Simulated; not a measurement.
A 2-atom cell of NaI (Fm-3m) from a materials database, relaxed with r2SCAN: it is cubic, Fm-3m (No. 225); conventional cell a = 6.459 Å, 33.69 Å³ an atom. Na is surrounded by 6 I at 3.23 Å; I is surrounded by 6 Na at 3.23 Å. One-shot G0W0@PBE on a 6×6×6 mesh (contour deformation, no spin-orbit coupling), from a PBE gap of 3.661 eV over the mesh points (the G0W0 gap is direct on the mesh); the number N of bands summed and the screening cutoff rise together. Calculated for a static, non-magnetic cell.

```tsv
N	cutoff (eV)	1000/N	G0W0 gap (eV)
214	120	4.673	5.613
512	220	1.953	5.681
```

Question: Lay a straight line in 1000/N through these rows.

Answer: The slope is -0.0250 eV per unit of 1000/N and the intercept 5.730 eV.

Question: Predict the gap at N = 930 (300 eV).

Answer: 5.730 + (-0.0250) × 1.075 = 5.703 eV; the run gives 5.697 eV, -0.006 eV from the line.

Question: With that run's result added, what limit do the last two rows suggest?

Answer: Their slope is (5.697 − 5.681)/(1.075 − 1.953) = -0.0182, which meets 1/N = 0 at 5.72 eV, against 5.730 eV from the first line. The slope flattens, so the first line overshoots; the k mesh isn't extrapolated.

No spin-orbit coupling is included; it can move band edges with weight on the heavy atoms by tenths of an eV.

Cost: 3 timed runs behind this (inputs of 2 atoms) took 43 s to 1.9 min of wall time each, on one NVIDIA H100 GPU, with 2 threads of AMD EPYC 7R13 (Zen 3). The hosts were shared with other jobs. The program was a development build.
